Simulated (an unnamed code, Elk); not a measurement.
## Deep levels in SnS₂

```yaml
crystal:
  lattice:
    - [3.59830, 0.00000, 0.00000]
    - [-1.79915, 3.11622, 0.00000]
    - [0.00000, 0.00000, 5.49400]
  atoms:
    - { symbol: Sn, position: [0.00000, 0.00000, 0.00000] }
    - { symbol: S, position: [0.66667, 0.33333, 0.26390] }
    - { symbol: S, position: [0.33333, 0.66667, 0.73610] }
```

Atom numbers follow the list: Sn1, S2, S3.

Conventional cell: a = 3.598 Å, b = 3.598 Å, c = 5.494 Å, α = 90.00°, β = 90.00°, γ = 120.00°. Around Sn (atom 1) lie 6 S at 2.53 Å. S (atom 2) has 3 Sn at 2.53 Å as nearest neighbours.

The cell comes from COD entry 7038081, which wasn't checked; take it as a given geometry.

Method: DFT, PBE, all-electron APW+lo, Dirac cores, scalar-relativistic bands in Elk 11.2.3 with local patches.

The runs use a Γ-centred 9×9×5 k mesh, Fermi–Dirac smearing of 0.0272 eV, R·Kmax = 8 on the mean sphere radius, lmax = 10, no spin polarisation; local orbitals for empty d or f shells were added to the species files; the unnamed code's LAPW agrees with Elk's plain run of this crystal within 0.15 eV in the gap (where the two part, Elk's levels and gaps are left out).

Levels are Kohn–Sham eigenvalues in eV below the valence-band top. Cores are solved by the Dirac equation on point nuclei, without Breit or QED terms; the bands are scalar-relativistic. These are initial-state values: measured binding energies are usually larger (except deep s levels of the heaviest atoms), while splittings and shifts carry over better.

Sn1 (sphere radius 2.38 bohr, 47.58 e inside): 1s 28991.2, 2s 4371.5, 2p1/2 4083.0, 2p3/2 3852.4, 3s 839.93, 3p1/2 722.75, 3p3/2 680.63, 3d3/2 473.58, 3d5/2 464.89, 4s 129.25
S2 (sphere radius 2.02 bohr, 13.98 e inside): 1s 2398.7, 2s 204.85, 2p1/2 150.47, 2p3/2 149.21

(1) What are the spin–orbit splittings of the core shells of S2?

Shifts from these values (positive: deeper below the valence-band top) under changes of the run:

| change | Sn1 1s (eV) | Sn1 4s (eV) | S2 1s (eV) | S2 2p3/2 (eV) |
| --- | --- | --- | --- | --- |
| volume scaled by 0.96 | +0.01 | +0.05 | +0.01 | +0.04 |
| volume scaled by 0.99 | 0.00 | +0.01 | 0.00 | +0.01 |
| volume scaled by 1.02 | -0.01 | -0.03 | -0.01 | -0.02 |
| volume scaled by 1.06 | -0.01 | -0.06 | -0.01 | -0.04 |
| volume scaled by 0.94 | +0.02 | +0.08 | +0.02 | +0.06 |
| volume scaled by 0.98 | 0.00 | +0.02 | 0.00 | +0.01 |
| volume scaled by 1.01 | -0.01 | -0.02 | -0.01 | -0.01 |
| volume scaled by 1.04 | -0.01 | -0.04 | -0.01 | -0.03 |

## Answers

(1) 2p 1.3 eV.

Wall-clock times with 3 atoms in the input: unnamed code, 45 s, on one thread (where recorded). Some hosts were shared with other jobs. The unnamed code was a development build.
